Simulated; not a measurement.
**Energy ranking of CaB2 structures**

All numbers below come from DFT PBE, scalar-relativistic, plane waves, PAW. Settings: cutoff 420 eV, Γ-centred meshes no coarser than 0.19 Å⁻¹ for metals and 0.3 Å⁻¹ for insulators (2π included), Gaussian smearing.

Temperature and zero-point effects are left out. Only the structures computed here compete, so a lower one can exist. For metals, differences of a few meV/atom aren't resolved. No run is spin-polarised.

| # | started from | space group | atoms | V (Å³/atom) | ΔE (meV/atom) | gap on mesh (eV) |
| --- | --- | --- | --- | --- | --- | --- |
| 1 | database cell | P6/mmm (No. 191) | 3 | 12.2 | 0 | 0.00 |
| 2 | ThSi2 type | I4_1/amd (No. 141) | 6 | 12.3 | 289 | 0.00 |
| 3 | 3R molybdenite type, changed | R3m (No. 160) | 3 | 13.1 | 291 | 0.00 |
| 4 | sites of a reported ZrSi2 cell, changed | Cmcm (No. 63) | 6 | 14.0 | 658 | 0.00 |
| 5 | MoSi2 (C11b) type | I4/mmm (No. 139) | 3 | 12.1 | 1081 | 0.00 |
| 6 | anti-cuprite type | Pn-3m (No. 224) | 6 | 34.1 | 3149 | 0.00 |

The lowest structure: Space group P6/mmm (No. 191), hexagonal, a = 3.220 Å, c = 4.070 Å. Ca has 12 B at 2.76 Å; B is coordinated by 3 B at 1.86 Å. Its energy against the elements is -0.14 eV/atom. Energies over the elements count from the lowest elemental structures computed at the same level, with no empirical corrections.

```
Ca B
1.0
     3.21984    0.00000    0.00000
    -1.60992    2.78847    0.00000
     0.00000    0.00000    4.07022
Ca B
1 2
Direct
  0.00000 0.00000 0.00000
  0.33333 0.66667 0.50000
  0.66667 0.33333 0.50000
```

The second: Space group I4_1/amd (No. 141), tetragonal, a = 3.572 Å, c = 11.550 Å. Around Ca lie 12 B at 2.64–2.69 Å; B has 1 B at 1.88 Å and 2 B at 2.05 Å.

Cost: 11 of the runs behind this needed 0.82 s to 3.4 min of wall time each (median 39 s), on 1 to 8 threads of Arm Neoverse V1 or Intel Xeon at 2.5 GHz (Skylake/Cascade Lake), where recorded. Launch command of the longest: `dft run input.yaml --threads 1 --pin off --max-ram 2560MiB --backend cpu --events-out ev --progress --plain --runs-dir out`. Some hosts were shared, so the times are rough. The program was a development build.
